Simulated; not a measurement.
The system is CeGe3Ir.

```
CELL_PARAMETERS angstrom
-2.20910 2.20910 5.03410
2.20910 -2.20910 5.03410
2.20910 2.20910 -5.03410
ATOMIC_POSITIONS crystal
Ir 0.76080 0.76080 0.00000
Ce 0.42208 0.42208 0.00000
Ge 0.99892 0.99892 0.00000
Ge 0.65627 0.15627 0.50000
Ge 0.15627 0.65627 0.50000
```

The cell is a database's computed one.

Alike in all runs: program unnamed; functional PBEsol; potentials or basis built-in PAW; cutoff 420 eV (not typed: the program's choice for these potentials); k mesh 7 × 7 × 7; occupations fermi-dirac, width 0.05 eV.

The same cell was started in several ways:

```csv
start,free energy over the lowest (meV/atom),net moment (μB),site or absolute moments (μB),gap
"collinear spin, ferromagnetic start of up to 0.75 μB; fixed moment 1.2",8.7,1.20,"Ir +0.04; Ce +0.90; Ge +0.02, +0.01",-
"collinear spin, ferromagnetic start of up to 2 μB; fixed moment 3.2",253.0,3.20,"Ir +0.35; Ce +1.37; Ge +0.13, +0.12",-
"collinear spin, ferromagnetic start of up to 0.5 μB; fixed moment 0.8",0.0,0.80,Ir -0.01; Ce +0.73; Ge +0.00,-
"collinear spin, ferromagnetic start of up to 1.25 μB; fixed moment 2",65.3,2.00,"Ir +0.16; Ce +1.13; Ge +0.07, +0.05",-
"collinear spin, ferromagnetic start of up to 1 μB; fixed moment 1.6",30.1,1.60,"Ir +0.10; Ce +1.03; Ge +0.05, +0.03",-
"collinear spin, ferromagnetic start of up to 0.25 μB; fixed moment 0.4",0.6,0.40,Ir -0.02; Ce +0.44; Ge -0.01,-
"collinear spin, ferromagnetic start of up to 1.5 μB; fixed moment 2.4",115.4,2.40,"Ir +0.23; Ce +1.21; Ge +0.10, +0.07",-
"collinear spin, program default start; fixed moment 0",2.1,0.00,-,-
```

All polarised runs hold their moment fixed, so the table maps the energy against it. A still lower state may exist.

Caveats: the magnetic or orbital state may not be the lowest; the total moment is fixed, so each spin has its own Fermi level; without U or exact exchange the f levels are misplaced, which can close gaps and shift moments and volumes.

Timing: 8 timed runs behind this (PBEsol single point; inputs of 5 atoms) took 38 to 89 s of wall time each (median 79 s), on one thread of Intel Xeon at 2.3 GHz. Launch command: `dft run input.yaml --threads 1 --pin off --max-ram 3584MiB --backend cpu --events-out ev --progress --plain --runs-dir out`. The hosts were shared with other jobs. The program was a development build.
